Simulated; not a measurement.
MgF₂ (Pa-3) from a database structure, relaxed with r2SCAN. Space group Pa-3 (No. 205), cubic; a = 4.935 Å in the conventional setting, 10.02 Å³ an atom. Around Mg lie 6 F at 2.02 Å; around F lie 3 Mg at 2.02 Å.

```cif
data_structure
_symmetry_space_group_name_H-M 'P 1'
_symmetry_Int_Tables_number 1
_cell_length_a 4.9351
_cell_length_b 4.9351
_cell_length_c 4.9351
_cell_angle_alpha 90.000
_cell_angle_beta 90.000
_cell_angle_gamma 90.000
_cell_volume 120.20
loop_
_atom_site_label
_atom_site_type_symbol
_atom_site_fract_x
_atom_site_fract_y
_atom_site_fract_z
_atom_site_occupancy
Mg1 Mg 0.00000 0.50000 0.50000 1
Mg2 Mg 0.50000 0.50000 0.00000 1
Mg3 Mg 0.50000 0.00000 0.50000 1
Mg4 Mg 0.00000 0.00000 0.00000 1
F1 F 0.34101 0.15899 0.84101 1
F2 F 0.15899 0.84101 0.34101 1
F3 F 0.84101 0.34101 0.15899 1
F4 F 0.65899 0.65899 0.65899 1
F5 F 0.34101 0.34101 0.34101 1
F6 F 0.15899 0.65899 0.84101 1
F7 F 0.84101 0.15899 0.65899 1
F8 F 0.65899 0.84101 0.15899 1
```

The questions ask for values computed with an electronic-structure code on this geometry. Calculated for a static, non-magnetic cell.

Given (6×6×6 mesh): The PBE gap is direct at Γ: 7.08 eV.

Problem. Estimate the gap with r2SCAN on 6×6×6.

Solution. With r2SCAN the gap is 8.03 eV and direct, at Γ. The gap differs by +0.95 eV from PBE's.

Problem. Estimate the gap with HSE06 on 4×4×4.

Solution. HSE06 gives a direct gap of 9.40 eV at Γ. The gap differs by +2.32 eV from PBE's.

Problem. What does PBE0 give for the gap (4×4×4 mesh)?

Solution. The PBE0 gap is direct at Γ: 10.15 eV. The gap differs by +3.07 eV from PBE's.

Problem. How strongly does the crystal screen a field with clamped ions (r2SCAN)?

Solution. ε∞: 2.05 in all directions. Born charges, averaged over directions: Mg +2.07, F -1.03 e. The program notes that the ground state's band table doesn't vouch for all the bands that the response reads.

The meshes of the hybrids are coarse, so their gaps aren't converged to the digits shown.

Run times: 7 timed runs behind this (inputs of 12 atoms) needed 16 to 57 s of wall time each (median 23 s), on one NVIDIA H100 GPU, with 2 threads of AMD EPYC 7R13 (Zen 3). Of these: r2SCAN single point, 16 s; PBE band structure, 16 s; PBE relaxation, 17 s; r2SCAN relaxation, 23 s; PBE0 single point, 30 s; HSE06 single point, 57 s. Each time covers all that its run computed. The hosts were shared, and the program was a development build.
